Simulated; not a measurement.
ZrGe₂, a database entry at a rescaled volume

```
CELL_PARAMETERS angstrom
3.80716 0.00000 0.00000
1.90358 -7.52279 0.00000
0.00000 0.00000 -3.77833
ATOMIC_POSITIONS crystal
Ge 0.75000 0.50000 0.75000
Ge 0.25000 0.50000 0.25000
Zr 0.10600 0.78800 0.75000
Zr 0.89400 0.21200 0.25000
Ge 0.44100 0.11800 0.75000
Ge 0.55900 0.88200 0.25000
```

Method: PBE, no spin polarisation; PAW, plane waves to 420 eV, 8×8×8 Γ-centred mesh, fermi-dirac occupations (width 0.1 eV), atoms fixed.

**Question.** What do density and ELF say about some of the short contacts?

**Answer.** Ge–Ge at 2.59 Å: least valence density 0.35 e/Å³ and ELF 0.51 there. Zr–Ge at 2.77 Å: least valence density 0.29 e/Å³ and ELF 0.35 there. These are pseudo-fields; inside the PAW spheres they differ from the all-electron ones.

**Question.** What does the stress say?

**Answer.** The pressure is 2.9 GPa (compression positive), so with the atoms held at these fractions the cell would first expand.

**Question.** Metal or insulator?

**Answer.** It is a metal, with about 1.1 states/eV a cell as the mean within 0.25 eV of the Fermi level, mostly Zr d (54 %) and Ge p (31 %).

**Question.** Where is the largest force?

**Answer.** The largest is on Zr3 (and as large on other atoms): 0.22 eV/Å, components (0.00, -0.22, 0.00). It makes 75° with the line to a nearest neighbour, Ge6 at 2.77 Å.

**Question.** What is the formation energy?

**Answer.** -0.61 eV an atom against the elements' usual phases (free molecules for gases, crystals otherwise, with no correction for O₂ or N₂), so it is bound against them; other compounds may still compete. Relaxing would lower it.

**Question.** How is the charge shared?

**Answer.** Bader charges in e: Zr +1.33, Ge -0.82 to -0.51. In the mean Zr gives up most and Ge takes most.

Origin: a database entry at a rescaled volume.

Cost: the run behind this (6 atoms in its input) took 97 s on one thread (processor not recorded). The program was a development build.
